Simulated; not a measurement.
# TiO2: band edges up the ladder

The task, for TiO2: read the levels at named points of the zone under several functionals.

Computed with an electronic-structure code (DFT PBEsol, scalar-relativistic, plane waves, PAW, unless a step's input says otherwise).

That is the level of the relaxation; later steps name their own.

**The experiment to reproduce.**

“Shallow Valence Band of Rutile GeO2 and P-type Doping”, 2020, arxiv:2011.08928 quotes, for a bulk crystal of TiO2 at 1.6 K: band gap 3.03 eV (direct).

“Phonon quarticity induced by changes in phonon-tracked hybridization during lattice expansion and its stabilization of rutile TiO2”, 2015, arxiv:1502.04667 quotes, for a powder of TiO2 at 300 K: lattice constant a 4.592 Å; lattice constant c 2.958 Å.

The runs below are set against these values where they give the same quantity.

## 1. The structure to begin with

It takes space group P4_2/mnm (No. 136, tetragonal). Conventional cell: a = 4.576 Å, b = 4.576 Å, c = 2.978 Å, α = 90.00°, β = 90.00°, γ = 90.00°. Ti (site symmetry mmm) is surrounded by 6 O at 1.94 to 1.99 Å. O (site symmetry m2m) is surrounded by 3 Ti at 1.94 to 1.99 Å.

Coordinates:

```
Ti O
1.0
     4.57630    0.00000    0.00000
     0.00000    4.57630    0.00000
     0.00000    0.00000    2.97798
Ti O
2 4
Direct
  0.00000 0.00000 0.00000
  0.50000 0.50000 0.50000
  0.30700 0.30700 0.00000
  0.19300 0.80700 0.50000
  0.69300 0.69300 0.00000
  0.80700 0.19300 0.50000
```

## 2. Quick check of gap, pressure and forces

Input file input.yaml:

```yaml
crystal:
  lattice:
    - [4.57630366, 0.0, 0.0]
    - [0.0, 4.57630366, 0.0]
    - [0.0, 0.0, 2.97798145]
  atoms:
    - { symbol: Ti, position: [0.0, 0.0, 0.0] }
    - { symbol: Ti, position: [0.5, 0.5, 0.5] }
    - { symbol: O, position: [0.307, 0.307, 0.0] }
    - { symbol: O, position: [0.193, 0.807, 0.5] }
    - { symbol: O, position: [0.693, 0.693, 0.0] }
    - { symbol: O, position: [0.807, 0.193, 0.5] }
basis:
  ecutwfc: 420
kpoints:
  mp_grid: { grid: [4, 4, 6] }
hamiltonian:
  xc: pbesol
scf:
  occupations: { method: gaussian, width: 0.1 }
output:
  forces: true
  stress: true
  eigenvalues: true
```

Command:

```console
> dft run input.yaml --threads 2 --pin off --max-ram 5120MiB --backend cpu --events-out ev --progress --plain --runs-dir out
```

Output, shortened:

```text
[...]
SCF converged after 7 iterations
Free energy (F): -7199.585191 eV
[...]
E sigma→0 (E₀):  -7199.585191 eV
Fermi energy:    9.977686 eV
[...]
--- Forces (eV/Å), atoms counted from 1 ---
  atom   1  Ti     0.00000000    -0.00000000     0.00000000
  atom   2  Ti     0.00000000     0.00000000     0.00000000
  atom   3  O     -0.20937655    -0.20937655     0.00000000
  atom   4  O      0.20937655    -0.20937655     0.00000000
  atom   5  O      0.20937655     0.20937655     0.00000000
  atom   6  O     -0.20937655     0.20937655     0.00000000
[...]
--- Stress (GPa, compression-positive) ---
        0.078061       0.000000       0.000000
        0.000000       0.078061       0.000000
        0.000000       0.000000      -4.519181
  P = ⅓ Tr σ = -1.4544 GPa (-14.544 kbar)
--- Band table (eV; the first three rows and the last of 24) ---
[...]
```

It took 4.8 s on 2 threads of Intel Xeon at 2.50GHz (Skylake/Cascade Lake), shared host; peak memory 0.36 GiB.

Read-out: pressure -1.5 GPa, largest force 0.30 eV/Å, gap on this mesh 1.91 eV. By this gap the next run takes a mesh of 6×6×10 and a smearing of 0.02 eV.

## 3. Full relaxation

Changes to input.yaml since step 2:

```diff
@@ -15,3 +15,3 @@
 kpoints:
-  mp_grid: { grid: [4, 4, 6] }
+  mp_grid: { grid: [6, 6, 10] }
 hamiltonian:
@@ -19,3 +19,3 @@
 scf:
-  occupations: { method: gaussian, width: 0.1 }
+  occupations: { method: gaussian, width: 0.02 }
 output:
@@ -24 +24,10 @@
   eigenvalues: true
+  write_density: true
+  write_potential: true
+  elf: true
+  volumetric_format: npy
+relax:
+  adjacent_minimum: "off"
+  f_tol: 0.005
+  max_steps: 80
+  cell: { stress_tol: 0.05 }
```

Command:

```console
> dft run input.yaml --threads 2 --pin off --max-ram 5120MiB --backend cpu --events-out ev --progress --plain --runs-dir out
```

Output:

```text
Warning: RAYON_NUM_THREADS=2 ignored (pool sized by the plan → 2); use --threads N
Engine: dft, x86_64-unknown-linux-gnu
Pseudopotentials: kind: paw
Pseudopotential: Ti, paw, valence charge 12, recommended cutoff 420 eV (normal), Ti.paw
Pseudopotential: O, paw, valence charge 6, recommended cutoff 420 eV (normal), O.paw
Functional definition: PBEsol
  exchange = pbesol_x
  correlation = pbesol_c
Crystal: 6 atoms, lattice volume = 62.367 Å³
Basis set: ecut = 420 eV, 1217 PW (Γ), exchange–correlation on 64×64×40 points (8 copies of the dense FFT grid, shifted against one another)
Bands: 30, of which v1, the nominal top of the filled ones, is band 24 counted from 1 (23 counted from 0)
Symmetry: 16 space group operations
Space group: P42/mnm (ITA 136), of the structure as read, at distance tolerance 4.0e-5 Å
k-points: 60 of 360
Non-local potential: Ti, projectors of the file, l = 0: 3, l = 1: 2, l = 2: 3, l = 3: 1
Non-local potential: O, projectors of the file, l = 0: 2, l = 1: 2, l = 2: 1
PAW form: soft (Blöchl's): semilocal exchange-correlation on the pseudo side does not see the compensation charge
PAW frozen core: Ti, regenerated for the run's functional, and the local potential with it (the file was generated under x = pbe(κ = 0.804, μ = 0.2195149727645171), c = pbe(β = 0.06672455060314922))
PAW frozen core: O, regenerated for the run's functional, and the local potential with it (the file was generated under x = pbe(κ = 0.804, μ = 0.2195149727645171), c = pbe(β = 0.06672455060314922))
PAW one-centre angular grid: Ti, 590 points (default); XC on 64 Gauss nodes
PAW one-centre angular grid: O, 110 points (default); XC on 64 Gauss nodes
Initial density: superposition of atomic densities (neutral atoms: chi_scale 0, normalization atom), corrected by the library's trained network
Initial wavefunctions: pseudopotential atomic-orbital guess
Functional: x = pbesol(κ = 0.804, μ = 0.12345679012345678), c = pbesol(β = 0.046)
SCF iter   1: F=—  HF=-7199.626937 eV  |F-HF|=—  |Δ(HF+E_count)|=         —  Δρ=1.91e-2  dr2=1.92e-1  ethr=1.77e-3  ⟨swp⟩=5.7  Hψ=7397  notcnv=0
preconditioner: auto → Resta (q_TF=auto, 2.612 Å⁻¹)  ε∞=9.1  [insulator: Δε(μ)=1.730 eV  Ē_g=9.320 eV  σ=0.020 eV  W_gap=1.00  n_scr=18 (ndim 8)  ℏωp=26.6 eV  f_vac=0.015  D(μ)=0.00/eV (n_scr^D=0)  ε∞_Penn≈9.1]
SCF iter   2: F=—  HF=-7199.594314 eV  |F-HF|=—  |Δ(HF+E_count)|=   3.26e-2  Δρ=8.85e-3  dr2=4.43e-2  ethr=4.00e-4  ⟨swp⟩=2.0  Hψ=3203  notcnv=0  defer=92
SCF iter   3: F=—  HF=-7199.586517 eV  |F-HF|=—  |Δ(HF+E_count)|=   7.80e-3  Δρ=2.57e-3  dr2=3.31e-3  ethr=9.22e-5  ⟨swp⟩=2.0  Hψ=2691  notcnv=0  defer=92
SCF iter   4: F=—  HF=-7199.585924 eV  |F-HF|=—  |Δ(HF+E_count)|=   5.93e-4  Δρ=6.42e-4  dr2=1.86e-4  ethr=6.90e-6  ⟨swp⟩=2.0  Hψ=3272  notcnv=0  defer=92
SCF iter   5: F=—  HF=-7199.585967 eV  |F-HF|=—  |Δ(HF+E_count)|=   4.28e-5  Δρ=1.11e-4  dr2=8.62e-6  ethr=3.87e-7  ⟨swp⟩=2.5  Hψ=2712  notcnv=0  defer=92
SCF iter   6: F=—  HF=-7199.585788 eV  |F-HF|=—  |Δ(HF+E_count)|=   1.79e-4  Δρ=4.41e-5  dr2=1.02e-6  ethr=1.80e-8  ⟨swp⟩=2.0  Hψ=3089  notcnv=0  defer=92
SCF iter   7: F=-7199.585788 eV  HF=-7199.585788 eV  |F-HF|=1.51e-8  |Δ(HF+E_count)|=   1.61e-7  Δρ=6.39e-6  dr2=3.15e-8  ethr=2.08e-10  ⟨swp⟩=10.0  Hψ=12388  notcnv=0
SCF 1 converged in 7 iterations: F = -7199.585788 eV  dr2 = 3.15e-8
relax step   1: F+E_penalty+E_count = -7199.58578778 eV  Δ(F+E_penalty+E_count) = +0.000e0 eV  max|allowed force component| = 2.095e-1 eV/Å  Δτ_max = 0.0000 Å  P = -1.463 GPa  Ω = 62.367 Å³  (7 SCF iters, dr2 threshold 1.00e-7 eV, accepted)
Crystal: 6 atoms, lattice volume = 62.127 Å³
Basis set: ecut = 420 eV, 1185 PW (Γ), exchange–correlation on 64×64×40 points (8 copies of the dense FFT grid, shifted against one another)
Initial density: handed on by an earlier stage of this run
Initial wavefunctions: those handed on with the density
iter 1 solved again at ethr=2.69e-6 eV; its pass at ethr=3.10e-3 eV (dr2=1.29e-3 eV) is discarded
SCF iter   1: F=—  HF=-7199.606859 eV  |F-HF|=—  |Δ(HF+E_count)|=         —  Δρ=2.16e-3  dr2=1.25e-3  ethr=2.69e-6  ⟨swp⟩=2.0  Hψ=11346  notcnv=0
preconditioner: auto → Resta (q_TF=auto, 2.613 Å⁻¹)  ε∞=8.9  [insulator: Δε(μ)=1.854 eV  Ē_g=9.466 eV  σ=0.020 eV  W_gap=1.00  n_scr=18 (ndim 8)  ℏωp=26.6 eV  f_vac=0.014  D(μ)=0.00/eV (n_scr^D=0)  ε∞_Penn≈8.9]
SCF iter   2: F=—  HF=-7199.606887 eV  |F-HF|=—  |Δ(HF+E_count)|=   2.80e-5  Δρ=1.22e-3  dr2=3.81e-4  ethr=2.59e-6  ⟨swp⟩=2.0  Hψ=2814  notcnv=0
SCF iter   3: F=—  HF=-7199.606819 eV  |F-HF|=—  |Δ(HF+E_count)|=   6.78e-5  Δρ=6.60e-4  dr2=2.25e-4  ethr=7.94e-7  ⟨swp⟩=2.0  Hψ=2630  notcnv=0
SCF iter   4: F=—  HF=-7199.606809 eV  |F-HF|=—  |Δ(HF+E_count)|=   9.84e-6  Δρ=1.24e-4  dr2=8.11e-6  ethr=4.69e-7  ⟨swp⟩=2.1  Hψ=2328  notcnv=0
SCF iter   5: F=-7199.606811 eV  HF=-7199.606811 eV  |F-HF|=1.70e-7  |Δ(HF+E_count)|=   2.16e-6  Δρ=2.45e-5  dr2=2.14e-7  ethr=1.25e-9  ⟨swp⟩=6.7  Hψ=11871  notcnv=0
SCF 2 converged in 5 iterations: F = -7199.606811 eV  dr2 = 2.14e-7
relax step   2: F+E_penalty+E_count = -7199.60681126 eV  Δ(F+E_penalty+E_count) = -2.102e-2 eV  max|allowed force component| = 1.882e-2 eV/Å  Δτ_max = 0.0173 Å  P = -0.493 GPa  Ω = 62.127 Å³  energy of the carried Pulay correction = +1.187e-3 eV  (5 SCF iters, dr2 threshold 6.00e-7 eV, accepted)
Crystal: 6 atoms, lattice volume = 62.013 Å³
iter 1 solved again at ethr=4.63e-7 eV; its pass at ethr=3.10e-3 eV (dr2=2.22e-4 eV) is discarded
SCF iter   1: F=—  HF=-7199.608781 eV  |F-HF|=—  |Δ(HF+E_count)|=         —  Δρ=7.01e-4  dr2=2.40e-4  ethr=4.63e-7  ⟨swp⟩=2.1  Hψ=9822  notcnv=0
preconditioner: auto → Resta (q_TF=auto, 2.614 Å⁻¹)  ε∞=8.9  [insulator: Δε(μ)=1.883 eV  Ē_g=9.486 eV  σ=0.020 eV  W_gap=1.00  n_scr=18 (ndim 8)  ℏωp=26.7 eV  f_vac=0.013  D(μ)=0.00/eV (n_scr^D=0)  ε∞_Penn≈8.9]
SCF iter   2: F=—  HF=-7199.608600 eV  |F-HF|=—  |Δ(HF+E_count)|=   1.81e-4  Δρ=3.78e-4  dr2=6.51e-5  ethr=4.63e-7  ⟨swp⟩=2.0  Hψ=2760  notcnv=0
SCF iter   3: F=—  HF=-7199.608592 eV  |F-HF|=—  |Δ(HF+E_count)|=   8.15e-6  Δρ=1.75e-4  dr2=1.15e-5  ethr=1.36e-7  ⟨swp⟩=2.1  Hψ=2372  notcnv=0
SCF iter   4: F=—  HF=-7199.608593 eV  |F-HF|=—  |Δ(HF+E_count)|=   7.00e-7  Δρ=3.63e-5  dr2=7.84e-7  ethr=2.39e-8  ⟨swp⟩=2.3  Hψ=2763  notcnv=0
SCF iter   5: F=-7199.608593 eV  HF=-7199.608593 eV  |F-HF|=9.07e-9  |Δ(HF+E_count)|=   2.28e-7  Δρ=6.52e-6  dr2=2.64e-8  ethr=1.25e-9  ⟨swp⟩=8.0  Hψ=10745  notcnv=0
SCF 3 converged in 5 iterations: F = -7199.608593 eV  dr2 = 2.64e-8
relax step   3: F+E_penalty+E_count = -7199.60859283 eV  Δ(F+E_penalty+E_count) = -1.782e-3 eV  max|allowed force component| = 1.757e-2 eV/Å  Δτ_max = 0.0022 Å  P = -0.100 GPa  Ω = 62.013 Å³  energy of the carried Pulay correction = +1.757e-3 eV  (5 SCF iters, dr2 threshold 6.00e-7 eV, accepted)
[... 9 lines left out ...]
relax step   4: F+E_penalty+E_count = -7199.60891190 eV  Δ(F+E_penalty+E_count) = -3.191e-4 eV  max|allowed force component| = 1.162e-2 eV/Å  Δτ_max = 0.0006 Å  P = +0.021 GPa  Ω = 61.969 Å³  energy of the carried Pulay correction = +1.978e-3 eV  (5 SCF iters, dr2 threshold 9.95e-8 eV, accepted)
[... 9 lines left out ...]
relax step   5: F+E_penalty+E_count = -7199.60900114 eV  Δ(F+E_penalty+E_count) = -8.924e-5 eV  max|allowed force component| = 9.337e-5 eV/Å  Δτ_max = 0.0008 Å  P = -0.000 GPa  Ω = 61.958 Å³  energy of the carried Pulay correction = +2.032e-3 eV  (5 SCF iters, dr2 threshold 3.29e-8 eV, accepted)
[... 10 lines left out ...]
relax step   6: F+E_penalty+E_count = -7199.60725422 eV  Δ(F+E_penalty+E_count) = +1.747e-3 eV  max|allowed force component| = 1.962e-5 eV/Å  Δτ_max = 0.0000 Å  P = -0.046 GPa  Ω = 61.958 Å³  stress off target by 1.62e-1 GPa  SCF on the basis re-selected at this cell (its energy is not comparable with the rows above)  (6 SCF iters)
[... 9 lines left out ...]
relax step   7: F+E_penalty+E_count = -7199.60729026 eV  Δ(F+E_penalty+E_count) = -3.604e-5 eV  max|allowed force component| = 1.342e-5 eV/Å  Δτ_max = 0.0000 Å  P = -0.003 GPa  Ω = 61.953 Å³  energy of the carried Pulay correction = +2.216e-5 eV  (4 SCF iters, dr2 threshold 6.54e-8 eV, accepted)
iter 1 solved again at ethr=1.21e-8 eV; its pass at ethr=3.10e-3 eV (dr2=5.80e-6 eV) is discarded
SCF iter   1: F=—  HF=-7199.607408 eV  |F-HF|=—  |Δ(HF+E_count)|=         —  Δρ=1.27e-4  dr2=2.25e-7  ethr=1.21e-8  ⟨swp⟩=3.1  Hψ=12112  notcnv=0
preconditioner: auto → Resta (q_TF=auto, 2.615 Å⁻¹)  ε∞=8.9  [insulator: Δε(μ)=1.869 eV  Ē_g=9.484 eV  σ=0.020 eV  W_gap=1.00  n_scr=18 (ndim 8)  ℏωp=26.7 eV  f_vac=0.013  D(μ)=0.00/eV (n_scr^D=0)  ε∞_Penn≈8.9]
SCF iter   2: F=—  HF=-7199.607301 eV  |F-HF|=—  |Δ(HF+E_count)|=   1.07e-4  Δρ=6.43e-5  dr2=6.24e-8  ethr=4.69e-10  ⟨swp⟩=2.0  Hψ=2637  notcnv=0
SCF iter   3: F=—  HF=-7199.607315 eV  |F-HF|=—  |Δ(HF+E_count)|=   1.37e-5  Δρ=6.35e-6  dr2=2.22e-8  ethr=1.30e-10  ⟨swp⟩=2.0  Hψ=2750  notcnv=0
SCF iter   4: F=—  HF=-7199.607315 eV  |F-HF|=—  |Δ(HF+E_count)|=  6.99e-10  Δρ=1.27e-6  dr2=9.55e-10  ethr=4.62e-11  ⟨swp⟩=2.1  Hψ=2411  notcnv=0
SCF iter   5: F=—  HF=-7199.607315 eV  |F-HF|=—  |Δ(HF+E_count)|=   1.91e-9  Δρ=6.32e-7  dr2=2.27e-10  ethr=1.99e-12  ⟨swp⟩=2.4  Hψ=2596  notcnv=0
SCF iter   6: F=-7199.607315 eV  HF=-7199.607315 eV  |F-HF|=4.55e-12  |Δ(HF+E_count)|=  3.19e-10  Δρ=2.27e-7  dr2=7.15e-12  ethr=1.00e-12  ⟨swp⟩=5.9  Hψ=7566  notcnv=0
SCF 8 converged in 6 iterations: F = -7199.607315 eV  dr2 = 7.15e-12
relax step   8: F+E_penalty+E_count = -7199.60731454 eV  Δ(F+E_penalty+E_count) = -2.428e-5 eV  max|allowed force component| = 5.305e-5 eV/Å  Δτ_max = 0.0000 Å  P = -0.003 GPa  Ω = 61.953 Å³  stress off target by 7.44e-3 GPa  SCF on the basis re-selected at this cell (its energy is not comparable with the rows above)  (6 SCF iters)
basis re-selected at this cell: Δ(F+E_penalty+E_count) = -2.428e-5 eV, ΔP = -0.000 GPa vs the last step (what re-selecting the basis moved, of the pressure what is left beyond the Pulay correction that the steps carried, after the strain that the cell walked since its last selection, with what the two solves' SCF thresholds leave and, on support functions, any second-order correction that the steps lacked; it is no measure of the basis error at this ecutwfc). This SCF's stress stands 7.44e-3 GPa from its target on what of the cell is left free (relax.cell.stress_tol is 5.00e-2 GPa) and its largest allowed force component is 5.31e-5 eV/Å (relax.f_tol is 5.00e-3 eV/Å): within both
SCF converged after 6 iterations
Free energy (F): -7199.607315 eV
Harris-Foulkes:  -7199.607315 eV  (|F-HF|=4.55e-12)
Internal energy: -7199.607315 eV  (E = F + TS)
E sigma→0 (E₀):  -7199.607315 eV
Fermi energy:    10.052191 eV
--- Per-component energies (eV) ---
  E_band       = -388.995031
  E_kinetic    = 1244.334529
  E_local      = -3071.323442  (includes V_loc(G=0)·N_el)
  E_nonlocal   = 200.169486
  E_hartree    = 1166.302967
  E_xc         = -487.100141
  E_vxc        = -620.062328  (∫ρ·V_xc dr)
  E_paw        = -2648.709075  (= ΣΔE_a)
  E_vpaw       = -474.729236  (= ΣTr[D̂ρ^β])
  E_aug_tail   = 0.010014  (compensation charges beyond the density's cutoff)
  E_ewald      = -3603.711574
  E_core_change = 0.419920  (= ΣΔE_core)
  E_smearing   = -0.000000  (= −TS)
  E_closure    = -0.000000  (closes the sum)
  Σ components = -7199.607315   (vs F -7199.607315, Δ=0.00e0)
--- Forces (eV/Å), atoms counted from 1 ---
  atom   1  Ti     0.00000000    -0.00000000     0.00000000
  atom   2  Ti     0.00000000    -0.00000000     0.00000000
  atom   3  O     -0.00005305    -0.00005305     0.00000000
  atom   4  O      0.00005305    -0.00005305     0.00000000
  atom   5  O      0.00005305     0.00005305     0.00000000
  atom   6  O     -0.00005305     0.00005305     0.00000000
  max |Σ_I F_I| component: 4.34e-19 eV/Å
--- Stress (GPa, compression-positive) ---
       -0.000592       0.000000       0.000000
        0.000000      -0.000592       0.000000
        0.000000       0.000000      -0.007440
  P = ⅓ Tr σ = -0.0029 GPa (-0.029 kbar)
--- Band table (eV; the first three rows and the last of 60) ---
  k-point 0: bands = ["-47.4424", "-47.4241", "-23.8873", "-23.8873", "-23.7115", "-23.7115", "-23.6687", "-23.6323", "-9.0587", "-7.8507", "-7.0778", "-7.0778", "3.2537", "3.6909", "4.0722", "5.2746", "5.2746", "6.5136", "6.5136", "7.1578", "8.4392", "8.6667", "8.6667", "9.1177", "10.9867", "11.2657", "11.5627", "11.6588", "11.6588", "13.6183"]
  k-point 1: bands = ["-47.4376", "-47.4202", "-23.8751", "-23.8751", "-23.7164", "-23.7091", "-23.7091", "-23.6824", "-8.9481", "-7.7862", "-7.1307", "-7.1307", "3.4054", "3.8065", "4.1903", "5.1369", "5.1369", "6.7418", "6.7418", "6.8363", "7.9980", "8.4592", "8.4592", "9.0723", "11.2547", "11.3752", "11.4891", "11.7903", "11.7903", "13.7112"]
  k-point 2: bands = ["-47.4250", "-47.4102", "-23.8423", "-23.8423", "-23.8390", "-23.8116", "-23.7038", "-23.7038", "-8.6466", "-7.6268", "-7.2686", "-7.2686", "3.8187", "4.1120", "4.5389", "4.9694", "4.9694", "6.1242", "7.0930", "7.1471", "7.1471", "7.9339", "7.9339", "8.8623", "11.3722", "11.5858", "11.7526", "12.1100", "12.1100", "13.4671"]
  k-point 59: bands = ["-47.3877", "-47.3877", "-24.1418", "-24.1418", "-23.7368", "-23.7368", "-23.7121", "-23.7121", "-7.7221", "-7.7221", "-7.3996", "-7.3996", "4.2954", "4.2954", "4.4861", "4.4861", "5.5572", "5.5572", "6.3429", "6.3429", "7.8110", "7.8110", "8.4428", "8.4428", "11.7395", "11.7395", "12.3563", "12.3563", "12.4246", "12.4246"]
--- Relaxed structure (6 steps of the walk, 6 accepted, 2 SCFs on fresh bases) ---
  F+E_penalty+E_count = -7199.60731454 eV   max|allowed force component| = 5.305e-5 eV/Å   (the final SCF, on the basis selected at the relaxed cell)
  cell:  # Å, volume = 61.9528 Å³
    - [4.5912174567503845, -1.3890507661502113e-35, 0.0]
    - [-1.3890507661502113e-35, 4.5912174567503845, 0.0]
    - [0.0, 0.0, 2.9390359389364846]
  atoms:
    - { symbol: Ti, position: [-1.8953325706284184e-19, -4.540900950463909e-20, 0.0] }
    - { symbol: Ti, position: [0.5, 0.5, 0.5] }
    - { symbol: O, position: [0.3044396943450788, 0.3044396943450788, 0.0] }
    - { symbol: O, position: [0.19556030565492116, 0.8044396943450788, 0.5] }
    - { symbol: O, position: [0.6955603056549211, 0.6955603056549211, 0.0] }
    - { symbol: O, position: [0.8044396943450788, 0.19556030565492116, 0.5] }
```

Wall time 83 s (2 threads of Intel Xeon at 2.50GHz (Skylake/Cascade Lake), shared host); peak memory 0.43 GiB.

Relaxation path:

```
step  energy from step 1 (eV/cell)  largest force component (eV/Å)  pressure (GPa)  volume (Å³)
   1                        0.0000                          0.2095           -1.46        62.37
   2                       -0.0210                          0.0188           -0.49        62.13
   3                       -0.0228                          0.0176           -0.10        62.01
   4                       -0.0231                          0.0116            0.02        61.97
   5                       -0.0232                          0.0001            0.00        61.96
   6                       -0.0215                          0.0000           -0.05        61.96
   7                       -0.0215                          0.0000            0.00        61.95
   8                       -0.0215                          0.0001            0.00        61.95
```

Step 1 is the start. Steps 6, 8 each repeat the geometry before them on a plane-wave basis chosen anew, so the energy can jump there without any move.

|  | before | after | change |
| --- | --- | --- | --- |
| a (Å) | 4.576 | 4.591 | +0.3 % |
| b (Å) | 4.576 | 4.591 | +0.3 % |
| c (Å) | 2.978 | 2.939 | -1.3 % |
| volume (Å³/atom) | 10.39 | 10.33 | -0.7 % |
| shortest distance (Å) | 1.944 | 1.942 | -0.1 % |
| space group (0.01 Å) | P4_2/mnm | P4_2/mnm | same |

Forces and stress were held to the start's 16 operations: a distortion of lower symmetry was not tested.

Density in a lattice plane of the grid's cell (edges 4.59 and 4.59 Å, at 0.000 of the third edge), which holds Ti and O.

Ten even steps from ' ' (0.04 e/Å³) to '@' (9.99 e/Å³):
```
@@%%**--..                              ..--**%%
**++--..                                  ..--++
::....                          ......      ....
                            ..::----::..        
                            ::==++**==--..      
                          ..::++####**--..      
                          ..::==****++--..      
                            ..::----::..        
                              ........          
                                                
            ........                            
          ..::----::..                          
        ..--++****==::..                        
        ..--**####++::..                        
        ..--==**++==::                          
          ..::----::..                          
::....      ......                          ....
**++--..                                  ..--++
@@%%**--..                              ..--**%%
@@@@##--..                              ..--##@@
```
Columns run along the first of these edges and rows up along the second, over one cell in 24 and 20 even steps from the bottom left corner. Atoms in the plane (fractional): Ti at (1.00, 1.00), O at (0.30, 0.30), O at (0.70, 0.70).

ELF in the same plane.

Ten even steps from '0' (0.00) to '9' (0.82):
```
136741000000012332114773
677520000000135777522577
654200000001468999863245
211000000003689999997422
000000000014799876899731
000000000014899743699962
000000000014799865799962
000000011112579999999852
000012343221257999998630
001246777642124677764210
003689999975212234321000
025899999997521111000000
026999756899741000000000
026999634799841000000000
013799867899741000000000
222479999998630000000011
654236899986410000000245
677522577753100000002577
137741123321000000014763
015741000000000000014751
```
Columns run along the first of these edges and rows up along the second, over one cell in 24 and 20 even steps from the bottom left corner. Atoms in the plane (fractional): Ti at (1.00, 1.00), O at (0.30, 0.30), O at (0.70, 0.70).

Both are smooth fields of the valence electrons: close to the nuclei they are not physical.

Maxima of ELF outside the ion cores: 0.83 in the shell around O, 0.6 Å from O.

(Continued in part 2 of 2.)
